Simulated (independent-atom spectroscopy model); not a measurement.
Simulated ion backscattering from a thin film (Rutherford cross sections with L'Ecuyer screening, mean atomic weights, no energy loss or resonances); ideal resolution, and atoms about as light as the ion give no peak. Conditions: 0.3 MeV ¹H ions, scattering angle 170°.

Task: Which composition gives this spectrum?

| energy (keV) | relative intensity |
| --- | --- |
| 268.0 | 100.0 |
| 276.0 | 83.5 |

In this model the signal per atom, relative to the largest, is 0.598 for the peak at 268.0, 1.00 for the peak at 276.0.

A. TiCl₄
B. Ti₂Cl
C. TiCl₂
D. TiCl₃

Result: C. Assignments: 268.0 Cl, 276.0 Ti. Intensity over signal per atom gives Cl 100.0/0.598 ≈ 170, Ti 83.5/1.00 ≈ 84, in the ratio 2 : 1.
